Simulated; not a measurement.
FePbO3:

```
Pb Fe O
1.0
     3.94754    0.00000    0.00000
     0.00000    3.94754    0.00000
     0.00000    0.00000    3.94754
Pb Fe O
1 1 3
Cartesian
  0.0000 0.0000 0.0000
  1.9738 1.9738 1.9738
  0.0000 1.9738 1.9738
  1.9738 0.0000 1.9738
  1.9738 1.9738 0.0000
```

Measurements of this composition are mostly on another form, of space group No. 63.

Alike in all runs: program unnamed; functional PBEsol; potentials or basis built-in PAW; cutoff 420 eV (not typed: the program's choice for these potentials); k mesh 6 × 6 × 6; occupations fermi-dirac, width 0.05 eV.

Q: Only the start or the spin constraint differs. Which run ends lowest in energy?
A. collinear spin, ferromagnetic start of up to 2.2 μB; fixed moment 2.2
B. collinear spin, ferromagnetic start of up to 4.5 μB; fixed moment 4.5
C. collinear spin, ferromagnetic start of up to 0.8 μB; fixed moment 0.8
D. collinear spin, ferromagnetic start of up to 3 μB; fixed moment 3
E. collinear spin, ferromagnetic start of up to 3.8 μB; fixed moment 3.8
F. collinear spin, ferromagnetic start of up to 1.5 μB; fixed moment 1.5

A: E.

| start | free energy over the lowest (meV/atom) | net moment (μB) | site or absolute moments (μB) | gap |
| --- | --- | --- | --- | --- |
| collinear spin, ferromagnetic start of up to 3.8 μB; fixed moment 3.8 | 0.0 | 3.80 | Pb +0.03; Fe +2.90; O +0.18 | - |
| collinear spin, ferromagnetic start of up to 6 μB; fixed moment 6 | 348.1 | 6.00 | Pb +0.03; Fe +3.78; O +0.56 | - |
| collinear spin, ferromagnetic start of up to 0.8 μB; fixed moment 0.8 | 167.3 | 0.80 | Pb -0.01; Fe +0.80; O -0.02 | - |
| collinear spin, ferromagnetic start of up to 3 μB; fixed moment 3 | 21.6 | 3.00 | Pb +0.02; Fe +2.43; O +0.10 | - |
| collinear spin, ferromagnetic start of up to 2.2 μB; fixed moment 2.2 | 68.8 | 2.20 | Pb -0.01; Fe +1.96; O +0.02 | - |
| collinear spin, ferromagnetic start of up to 1.5 μB; fixed moment 1.5 | 124.2 | 1.50 | Pb -0.02; Fe +1.45; O -0.02 | - |
| collinear spin, ferromagnetic start of up to 4.5 μB; fixed moment 4.5 | 39.7 | 4.50 | Pb +0.03; Fe +3.21; O +0.29 | - |
| collinear spin, program default start; fixed moment 0 | 186.9 | 0.00 | - | - |

All polarised runs hold their moment fixed, so the table maps the energy against it. A still lower state may exist.

Caveats: the cell is far from rest, so the order of the states can change on relaxing; the total moment is fixed, so each spin has its own Fermi level; a cell with one magnetic atom can't hold antiferromagnetic order, which such compounds often take (some runs).

Time and hardware: 8 timed runs behind this (PBEsol single point; inputs of 5 atoms) took 2.8 to 5.4 s of wall time each (median 4.2 s), on 2 threads of Arm Neoverse V2. Launch command: `dft run input.yaml --threads 2 --pin off --max-ram 5632MiB --backend cpu --events-out ev --progress --plain --runs-dir out`. The hosts were shared, and the program was a development build.
